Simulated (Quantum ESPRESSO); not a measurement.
# K2PtC2 (P-3m1) in Quantum ESPRESSO: reference runs

Aim: a first look at K2PtC2 with PBE, on the cell as given and on a disturbed one.

All numbers are computed with Quantum ESPRESSO 7.5; they aren't measurements. Logs are shortened: lines on timing, memory, paths and dates and some standing lists are left out, and cuts for length are marked.

## Step 1: The structure

It takes space group P-3m1 (No. 164, trigonal). The conventional cell has a = 5.138 Å, b = 5.138 Å, c = 5.195 Å, α = 90.00°, β = 90.00°, γ = 120.00°. Around Pt (site symmetry -3m) lie 2 C at 1.96 Å. Around K (site symmetry 3m) lie 6 C at 3.01 to 3.46 Å and 3 Pt at 3.30 Å. Around C (site symmetry 3m) lie 1 C at 1.27 Å.

The cell comes from a database or a generator and needn't be the stable form of this composition.

## Step 2: Single point, PBE

pw.in reads:

```
&CONTROL
  calculation = 'scf'
  prefix = 'pwscf'
  outdir = './tmp'
  pseudo_dir = './pseudo'
  tprnfor = .true.
  tstress = .true.
  disk_io = 'low'
/
&SYSTEM
  ibrav = 0
  nat = 5
  ntyp = 3
  ecutwfc = 60
  ecutrho = 480
  nbnd = 30
  occupations = 'smearing'
  smearing = 'fd'
  degauss = 0.00367493
/
&ELECTRONS
  conv_thr = 1d-09
  electron_maxstep = 120
  mixing_beta = 0.5
/
ATOMIC_SPECIES
Pt   195.0840 pt_pbe_v1.4.uspp.F.UPF
K     39.0983 K.pbe-spn-kjpaw_psl.1.0.0.UPF
C     12.0110 C.pbe-n-kjpaw_psl.1.0.0.UPF
CELL_PARAMETERS angstrom
   5.1383393208    0.0000000000    0.0000000000
  -2.5691696604    4.4499323851    0.0000000000
   0.0000000000    0.0000000000    5.1945433000
ATOMIC_POSITIONS crystal
Pt     0.0000000000    0.0000000000    0.5000000000
K      0.6666666667    0.3333333333    0.2217622700
K      0.3333333333    0.6666666667    0.7782377300
C      0.0000000000    0.0000000000    0.1221134700
C      0.0000000000    0.0000000000    0.8778865300
K_POINTS automatic
6 6 5 0 0 0
```

pp_density.in reads:

```
&INPUTPP
  prefix = 'pwscf'
  outdir = './tmp'
  filplot = 'density.dat'
  plot_num = 0
/
&PLOT
  nfile = 1
  filepp(1) = 'density.dat'
  iflag = 3
  output_format = 6
  fileout = 'density.cube'
/
```

pp_potential.in reads:

```
&INPUTPP
  prefix = 'pwscf'
  outdir = './tmp'
  filplot = 'potential.dat'
  plot_num = 11
/
&PLOT
  nfile = 1
  filepp(1) = 'potential.dat'
  iflag = 3
  output_format = 6
  fileout = 'potential.cube'
/
```

Potentials or basis: SSSP 1.3 efficiency PBE.

On the command line:

```sh
OMP_NUM_THREADS=1 pw.x -in pw.in > pw.out
OMP_NUM_THREADS=1 pp.x -in pp_density.in > pp_density.out
OMP_NUM_THREADS=1 pp.x -in pp_potential.in > pp_potential.out
```

pw.out:

```text
This program is part of the open-source Quantum ESPRESSO suite
     for quantum simulation of materials; please cite
         "P. Giannozzi et al., J. Phys.:Condens. Matter 21 395502 (2009);
         "P. Giannozzi et al., J. Phys.:Condens. Matter 29 465901 (2017);
         "P. Giannozzi et al., J. Chem. Phys. 152 154105 (2020);
     in publications or presentations arising from this work. More details at

     file K.pbe-spn-kjpaw_psl.1.0.0.UPF: wavefunction(s)  3S renormalized
     file C.pbe-n-kjpaw_psl.1.0.0.UPF: wavefunction(s)  2S 2P renormalized
     Message from routine setup:
     using ibrav=0 with symmetry is DISCOURAGED, use correct ibrav instead

     G-vector sticks info
     --------------------
     sticks:   dense  smooth     PW     G-vecs:    dense   smooth      PW
     Sum        3115    1555    439               142215    50227    7579

     Using Slab Decomposition

     bravais-lattice index     =            0
     lattice parameter (alat)  =       9.7101  a.u.
     unit-cell volume          =     801.5307 (a.u.)^3
     number of atoms/cell      =            5
     number of atomic types    =            3
     number of electrons       =        42.00
     number of Kohn-Sham states=           30
     kinetic-energy cutoff     =      60.0000  Ry
     charge density cutoff     =     480.0000  Ry
     scf convergence threshold =      1.0E-09
     mixing beta               =       0.5000
     number of iterations used =            8  plain     mixing
     Exchange-correlation= SLA  PW   PBX  PBC
                           (   1   4   3   4   0   0   0)

     celldm(1)=   9.710054  celldm(2)=   0.000000  celldm(3)=   0.000000
     celldm(4)=   0.000000  celldm(5)=   0.000000  celldm(6)=   0.000000

     crystal axes: (cart. coord. in units of alat)
               a(1) = (   1.000000   0.000000   0.000000 )
               a(2) = (  -0.500000   0.866025   0.000000 )
               a(3) = (   0.000000   0.000000   1.010938 )

     reciprocal axes: (cart. coord. in units 2 pi/alat)
               b(1) = (  1.000000  0.577350 -0.000000 )
               b(2) = (  0.000000  1.154701  0.000000 )
               b(3) = (  0.000000 -0.000000  0.989180 )

     PseudoPot. # 1 for Pt read from file:
     pt_pbe_v1.4.uspp.F.UPF
     Pseudo is Ultrasoft + core correction, Zval = 16.0
     Generated by new atomic code, or converted to UPF format
     Using radial grid of  985 points,  6 beta functions with:
                l(1) =   0
                l(2) =   0
                l(3) =   1
                l(4) =   1
                l(5) =   2
                l(6) =   2
     Q(r) pseudized with  8 coefficients,  rinner =    1.300   1.300   1.300
                                                       1.300   1.300

     PseudoPot. # 2 for K  read from file:
     K.pbe-spn-kjpaw_psl.1.0.0.UPF
     Pseudo is Projector augmented-wave + core cor, Zval =  9.0
     Generated using "atomic" code by A. Dal Corso  v.5.1
     Shape of augmentation charge: PSQ
     Using radial grid of 1165 points,  6 beta functions with:
                l(1) =   0
                l(2) =   0
                l(3) =   1
                l(4) =   1
                l(5) =   2
                l(6) =   2
     Q(r) pseudized with 0 coefficients

     PseudoPot. # 3 for C  read from file:
     C.pbe-n-kjpaw_psl.1.0.0.UPF
     Pseudo is Projector augmented-wave + core cor, Zval =  4.0
     Generated using "atomic" code by A. Dal Corso  v.5.1
     Shape of augmentation charge: PSQ
     Using radial grid of 1073 points,  4 beta functions with:
                l(1) =   0
                l(2) =   0
                l(3) =   1
                l(4) =   1
     Q(r) pseudized with 0 coefficients

     atomic species   valence    mass     pseudopotential
     Pt               16.00   195.08400     Pt( 1.00)
     K                 9.00    39.09830     K ( 1.00)
     C                 4.00    12.01100     C ( 1.00)

     12 Sym. Ops., with inversion, found

   Cartesian axes

     site n.     atom                  positions (alat units)
         1        Pt     tau(   1) = (   0.0000000   0.0000000   0.5054691  )
         2        K      tau(   2) = (   0.5000000   0.2886751   0.2241879  )
         3        K      tau(   3) = (  -0.0000000   0.5773503   0.7867502  )
         4        C      tau(   4) = (   0.0000000   0.0000000   0.1234492  )
         5        C      tau(   5) = (   0.0000000   0.0000000   0.8874890  )

     number of k points=    27  Fermi-Dirac smearing, width (Ry)=  0.0037
                       cart. coord. in units 2pi/alat
        k(    1) = (   0.0000000   0.0000000   0.0000000), wk =   0.0111111
        k(    2) = (   0.0000000   0.0000000   0.1978360), wk =   0.0222222
        k(    3) = (   0.0000000   0.0000000   0.3956721), wk =   0.0222222
        k(    4) = (   0.0000000   0.1924501   0.0000000), wk =   0.0666667
        k(    5) = (   0.0000000   0.1924501   0.1978360), wk =   0.0666667
        k(    6) = (   0.0000000   0.1924501   0.3956721), wk =   0.0666667
[... 19 lines left out ...]
        k(   26) = (  -0.1666667   0.4811252  -0.1978360), wk =   0.1333333
        k(   27) = (  -0.1666667   0.4811252  -0.3956721), wk =   0.1333333

     Dense  grid:   142215 G-vectors     FFT dimensions: (  72,  72,  72)

     Smooth grid:    50227 G-vectors     FFT dimensions: (  48,  48,  50)

     Check: negative core charge=   -0.000001

     Initial potential from superposition of free atoms

     starting charge      41.4622, renormalised to      42.0000

     negative rho (up, down):  1.866E-01 0.000E+00
     Starting wfcs are   36 randomized atomic wfcs

     Self-consistent Calculation

     iteration #  1     ecut=    60.00 Ry     beta= 0.50
     Davidson diagonalization with overlap
     ethr =  1.00E-02,  avg # of iterations =  7.0

     negative rho (up, down):  1.732E-01 0.000E+00

     total energy              =    -472.33945881 Ry
     estimated scf accuracy    <       2.70471387 Ry

     iteration #  2     ecut=    60.00 Ry     beta= 0.50
     Davidson diagonalization with overlap
     ethr =  6.44E-03,  avg # of iterations =  2.1
[... 87 lines left out ...]
     iteration # 12     ecut=    60.00 Ry     beta= 0.50
     Davidson diagonalization with overlap
     ethr =  6.28E-12,  avg # of iterations =  2.5

     negative rho (up, down):  1.741E-01 0.000E+00

     End of self-consistent calculation

          k = 0.0000 0.0000 0.0000 (  6199 PWs)   bands (ev):

   -46.1056 -45.4980 -45.4980 -24.5195 -24.4730  -8.2948  -8.0627  -8.0627
    -7.9647  -7.9327  -7.9327  -7.8176  -0.6981   0.4267   2.8680   2.8680
     3.2108   3.2108   3.3999   4.2907   4.2907   9.4711   9.9231  11.0017
    11.0017  11.1245  11.1245  11.9948  11.9948  12.2836

          k = 0.0000 0.0000 0.1978 (  6252 PWs)   bands (ev):

   -46.1057 -45.4981 -45.4981 -24.5162 -24.4761  -8.2724  -8.0521  -8.0521
    -8.0046  -7.9429  -7.9429  -7.7357  -1.7001   1.6366   2.1900   2.1900
     3.4611   4.2073   4.2073   4.3021   4.3021   9.2922   9.5837   9.5837
    10.3967  11.8564  11.8564  11.9028  12.2542  12.2542
[... 43 lines left out ...]
          k = 0.0000 0.3849 0.3957 (  6287 PWs)   bands (ev):

   -46.1057 -45.4981 -45.4981 -24.5030 -24.4872  -8.3634  -8.1768  -8.0582
    -8.0033  -7.9497  -7.9476  -7.4131  -2.4814   1.6485   1.8259   2.9924
     3.9044   4.2834   4.3610   5.3927   5.4634   7.3358   8.2768   9.8973
    10.5571  11.1896  11.4742  11.5740  12.0299  12.8526

          k = 0.0000-0.5774 0.0000 (  6300 PWs)   bands (ev):

   -46.1056 -45.4981 -45.4981 -24.5026 -24.4877  -8.5001  -8.1196  -8.0999
    -8.0263  -7.9644  -7.9126  -7.4684  -0.6616   0.5403   2.5704   2.9578
     3.1487   3.2563   4.0537   4.3594   4.3983   7.9316   9.3586  10.0109
    11.0633  11.6821  11.7469  11.8510  12.1657  13.0339

          k = 0.0000-0.5774 0.1978 (  6306 PWs)   bands (ev):

   -46.1056 -45.4981 -45.4981 -24.5015 -24.4885  -8.4653  -8.1339  -8.0879
    -8.0445  -7.9409  -7.9246  -7.4331  -1.6352   1.7351   2.0203   2.2685
     4.0101   4.0805   4.2570   4.3541   4.4085   7.8274   9.4178   9.5149
    10.5180  11.3579  11.6914  12.1228  12.2121  13.0998

          k = 0.0000-0.5774 0.3957 (  6302 PWs)   bands (ev):

   -46.1057 -45.4981 -45.4981 -24.4994 -24.4902  -8.4107  -8.1742  -8.0634
    -8.0248  -7.9491  -7.9323  -7.3673  -2.4610   1.6218   1.8459   3.0235
     4.0335   4.3354   4.3914   5.3191   5.4656   7.0511   8.2975  10.0668
    10.3930  11.1144  11.4033  11.5228  12.0884  12.9578

          k = 0.1667 0.2887 0.0000 (  6294 PWs)   bands (ev):

   -46.1056 -45.4981 -45.4981 -24.5109 -24.4802  -8.4125  -8.1342  -8.0792
    -8.0080  -7.9860  -7.9192  -7.5430  -0.6751   0.4978   2.6309   2.9032
     3.1795   3.2342   3.9364   4.2551   4.3596   8.4473   9.4182  10.3986
    11.2847  11.4352  11.5748  11.7001  12.3704  12.5320
[... 50 lines left out ...]
          k = 0.3333 0.5774 0.3957 (  6297 PWs)   bands (ev):

   -46.1057 -45.4981 -45.4981 -24.4947 -24.4947  -8.4013  -8.1713  -8.1713
    -7.9809  -7.9280  -7.9280  -7.3462  -2.4496   1.7306   1.7306   3.0392
     4.1958   4.3141   4.3141   5.3871   5.3871   7.5245   7.5245  10.2345
    10.2345  11.3514  11.3514  11.3611  11.8790  13.3601

          k = 0.0000 0.1925-0.1978 (  6277 PWs)   bands (ev):

   -46.1057 -45.4981 -45.4981 -24.5135 -24.4782  -8.3156  -8.0626  -8.0588
    -8.0578  -7.9557  -7.9407  -7.6183  -1.6835   1.6559   2.1431   2.2088
     3.5861   4.2108   4.2334   4.2854   4.3201   8.8224   9.4735   9.5183
    11.0953  11.4242  11.6127  11.7546  12.3339  12.4092

          k = 0.0000 0.1925-0.3957 (  6283 PWs)   bands (ev):

   -46.1057 -45.4981 -45.4981 -24.5076 -24.4838  -8.2869  -8.1026  -8.0352
    -8.0170  -7.9637  -7.9548  -7.5347  -2.5207   1.7236   1.7854   2.9250
     3.6621   4.2734   4.3089   5.4375   5.4738   7.8721   8.1914   9.3871
    11.0530  11.3826  11.5675  11.7958  12.1442  12.1617

          k = 0.0000 0.3849-0.1978 (  6283 PWs)   bands (ev):

   -46.1056 -45.4981 -45.4981 -24.5067 -24.4839  -8.4214  -8.0876  -8.0772
    -8.0753  -7.9434  -7.9310  -7.4878  -1.6503   1.6995   2.0717   2.2478
     3.8463   4.1668   4.2575   4.2988   4.3744   8.0796   9.4427   9.4904
    11.0104  11.2520  11.5347  12.0947  12.2951  12.4656

          k = 0.0000 0.3849-0.3957 (  6287 PWs)   bands (ev):

   -46.1057 -45.4981 -45.4981 -24.5029 -24.4874  -8.3785  -8.1438  -8.0534
    -8.0279  -7.9547  -7.9342  -7.4207  -2.4805   1.6545   1.8256   2.9942
     3.9164   4.2841   4.3643   5.3584   5.4710   7.3139   8.2563   9.7965
    10.9244  11.0989  11.3506  11.4150  12.1324  12.9269

          k =-0.1667 0.4811-0.1978 (  6290 PWs)   bands (ev):

   -46.1056 -45.4981 -45.4981 -24.5015 -24.4885  -8.4673  -8.1342  -8.1102
    -8.0039  -7.9446  -7.9316  -7.4388  -1.6346   1.7333   2.0653   2.2262
     3.9961   4.1248   4.2621   4.3231   4.3954   7.9673   8.9208   9.8034
    10.6182  11.2154  11.7001  12.0890  12.2815  13.0296

          k =-0.1667 0.4811-0.3957 (  6300 PWs)   bands (ev):

   -46.1057 -45.4981 -45.4981 -24.4994 -24.4903  -8.3999  -8.1623  -8.1326
    -7.9679  -7.9644  -7.9256  -7.3696  -2.4602   1.6594   1.8078   3.0245
     4.0693   4.2968   4.3751   5.3441   5.4465   7.2257   8.0331  10.0017
    10.5634  11.1133  11.3224  11.5174  11.9986  13.1888

     the Fermi energy is     6.3206 ev

!    total energy              =    -473.64225436 Ry
     estimated scf accuracy    <          6.2E-11 Ry
     smearing contrib. (-TS)   =      -0.00000000 Ry
     internal energy E=F+TS    =    -473.64225436 Ry

     The total energy is F=E-TS. E is the sum of the following terms:
     one-electron contribution =    -161.25349628 Ry
     hartree contribution      =      96.60231915 Ry
     xc contribution           =     -88.60726122 Ry
     ewald contribution        =    -197.19641678 Ry
     one-center paw contrib.   =    -123.18739923 Ry

     convergence has been achieved in  12 iterations

     negative rho (up, down):  1.741E-01 0.000E+00

     Forces acting on atoms (cartesian axes, Ry/au):

     atom    1 type  1   force =     0.00000000   -0.00000000    0.00000000
     atom    2 type  2   force =     0.00000000    0.00000000    0.00033747
     atom    3 type  2   force =     0.00000000    0.00000000   -0.00033747
     atom    4 type  3   force =     0.00000000   -0.00000000    0.01220298
     atom    5 type  3   force =    -0.00000000    0.00000000   -0.01220298

     Total force =     0.017264     Total SCF correction =     0.000025

     Computing stress (Cartesian axis) and pressure

     negative rho (up, down):  1.741E-01 0.000E+00
          total   stress  (Ry/bohr**3)                   (kbar)     P=       12.82
   0.00005242  -0.00000000   0.00000000            7.71       -0.00        0.00
  -0.00000000   0.00005242   0.00000000           -0.00        7.71        0.00
   0.00000000   0.00000000   0.00015654            0.00        0.00       23.03

=------------------------------------------------------------------------------=
   JOB DONE.
=------------------------------------------------------------------------------=
```

Wall time 2.2 min (1 thread of Arm Neoverse V2, shared host); peak memory 0.62 GiB.

What came out:

```
Free energy            : -6444.2312 eV
Pressure               : 1.3 GPa
Largest force          : 0.314 eV/Å
Band gap on the k mesh : 1.58 eV, indirect (least direct gap 1.59 eV)
```

Forces in eV/Å, atoms in the order of the input:
```
Pt   0.000  0.000  0.000
K    0.000  0.000  0.009
K    0.000  0.000 -0.009
C    0.000  0.000  0.314
C    0.000  0.000 -0.314
```

Stress tensor (GPa, compression positive):
```
0.77 0.00 0.00
0.00 0.77 0.00
0.00 0.00 2.30
```

Caveat: spin-orbit coupling is left out, which moves the levels of the heavy elements; an odd mesh through Γ misses points on the zone boundary, where band edges often lie.

## Step 3: Single point, PBE (atoms moved at random, drawn with an rms of 0.05 Å)

Changes to pw.in since step 2:

```diff
@@ -7,3 +7,3 @@
   tstress = .true.
-  disk_io = 'low'
+  disk_io = 'nowf'
 /
@@ -34,7 +34,7 @@
 ATOMIC_POSITIONS crystal
-Pt     0.0000000000    0.0000000000    0.5000000000
-K      0.6666666667    0.3333333333    0.2217622700
-K      0.3333333333    0.6666666667    0.7782377300
-C      0.0000000000    0.0000000000    0.1221134700
-C      0.0000000000    0.0000000000    0.8778865300
+Pt     0.0062200000   -0.0021140000    0.5056260000
+K      0.6673140000    0.3371530000    0.2202900000
+K      0.3371380000    0.6647800000    0.7773770000
+C     -0.0043550000   -0.0036170000    0.1272030000
+C     -0.0096920000   -0.0052860000    0.8830340000
 K_POINTS automatic
```

Potentials or basis: SSSP 1.3 efficiency PBE.

On the command line:

```sh
OMP_NUM_THREADS=1 pw.x -in pw.in > pw.out
```

pw.out:

```text
This program is part of the open-source Quantum ESPRESSO suite
     for quantum simulation of materials; please cite
         "P. Giannozzi et al., J. Phys.:Condens. Matter 21 395502 (2009);
         "P. Giannozzi et al., J. Phys.:Condens. Matter 29 465901 (2017);
         "P. Giannozzi et al., J. Chem. Phys. 152 154105 (2020);
     in publications or presentations arising from this work. More details at

     file K.pbe-spn-kjpaw_psl.1.0.0.UPF: wavefunction(s)  3S renormalized
     file C.pbe-n-kjpaw_psl.1.0.0.UPF: wavefunction(s)  2S 2P renormalized

     G-vector sticks info
     --------------------
     sticks:   dense  smooth     PW     G-vecs:    dense   smooth      PW
     Sum        3115    1555    439               142215    50227    7579

     Using Slab Decomposition

     bravais-lattice index     =            0
     lattice parameter (alat)  =       9.7101  a.u.
     unit-cell volume          =     801.5307 (a.u.)^3
     number of atoms/cell      =            5
     number of atomic types    =            3
     number of electrons       =        42.00
     number of Kohn-Sham states=           30
     kinetic-energy cutoff     =      60.0000  Ry
     charge density cutoff     =     480.0000  Ry
     scf convergence threshold =      1.0E-09
     mixing beta               =       0.5000
     number of iterations used =            8  plain     mixing
[... 911 lines left out ...]
     4.0715   4.2959   4.3701   5.3494   5.4530   7.2241   8.0251   9.9934
    10.5278  11.0924  11.3590  11.5308  11.9929  13.1875
[... 10 lines left out ...]
   -46.1021 -45.4984 -45.4948 -24.5003 -24.4891  -8.3996  -8.1807  -8.1206
    -7.9660  -7.9579  -7.9276  -7.3723  -2.4509   1.6593   1.8077   3.0092
     4.0618   4.2987   4.3765   5.3691   5.4403   7.2249   8.0303  10.1328
    10.3499  11.1443  11.4383  11.5679  11.9288  13.0824

          k = 0.3333 0.3849-0.3957 (  6300 PWs)   bands (ev):

   -46.1021 -45.4984 -45.4948 -24.5011 -24.4884  -8.3980  -8.1791  -8.1257
    -7.9675  -7.9597  -7.9319  -7.3630  -2.4477   1.6549   1.8129   3.0150
     4.0645   4.2936   4.3705   5.3696   5.4435   7.2364   8.0289  10.1027
    10.3616  11.0634  11.4283  11.5875  11.9494  13.0633
[... 10 lines left out ...]
   -46.1021 -45.4984 -45.4948 -24.4985 -24.4907  -8.4051  -8.1734  -8.1699
    -7.9806  -7.9295  -7.9261  -7.3453  -2.4384   1.7271   1.7357   3.0270
     4.1945   4.3089   4.3184   5.3822   5.4036   7.5103   7.5300  10.2054
    10.2592  11.2765  11.3652  11.4156  11.8931  13.3515

     the Fermi energy is     6.3206 ev

!    total energy              =    -473.64084307 Ry
     estimated scf accuracy    <          3.8E-11 Ry
     smearing contrib. (-TS)   =      -0.00000000 Ry
     internal energy E=F+TS    =    -473.64084306 Ry

     The total energy is F=E-TS. E is the sum of the following terms:
     one-electron contribution =    -161.20990758 Ry
     hartree contribution      =      96.58180144 Ry
     xc contribution           =     -88.60659950 Ry
     ewald contribution        =    -197.21876400 Ry
     one-center paw contrib.   =    -123.18737342 Ry

     convergence has been achieved in  13 iterations

     negative rho (up, down):  1.725E-01 0.000E+00

     Forces acting on atoms (cartesian axes, Ry/au):

     atom    1 type  1   force =    -0.01810776   -0.00216282   -0.00397181
     atom    2 type  2   force =     0.00124674   -0.00254415    0.00087536
     atom    3 type  2   force =    -0.00267885   -0.00045294   -0.00007131
     atom    4 type  3   force =     0.00624687    0.00210996    0.01398472
     atom    5 type  3   force =     0.01329300    0.00304994   -0.01081696

     Total force =     0.030110     Total SCF correction =     0.000013

     Computing stress (Cartesian axis) and pressure

     negative rho (up, down):  1.725E-01 0.000E+00
          total   stress  (Ry/bohr**3)                   (kbar)     P=       12.69
   0.00004988   0.00000641   0.00000063            7.34        0.94        0.09
   0.00000641   0.00005602   0.00000155            0.94        8.24        0.23
   0.00000063   0.00000155   0.00015289            0.09        0.23       22.49

=------------------------------------------------------------------------------=
   JOB DONE.
=------------------------------------------------------------------------------=
```

Run time: 6.4 min. Hardware: 1 thread of Arm Neoverse V2, shared host; peak memory 0.81 GiB.

What came out:

| Property | Result |
| --- | --- |
| Free energy | -6444.2120 eV |
| Pressure | 1.3 GPa |
| Largest force | 0.480 eV/Å |
| Band gap on the k mesh | 1.56 eV, indirect (least direct gap 1.57 eV) |

Forces on the atoms (eV/Å):
```
Pt  -0.466 -0.056 -0.102
K    0.032 -0.065  0.023
K   -0.069 -0.012 -0.002
C    0.161  0.054  0.360
C    0.342  0.078 -0.278
```

Caveat: spin-orbit coupling is left out, which moves the levels of the heavy elements; an odd mesh through Γ misses points on the zone boundary, where band edges often lie.
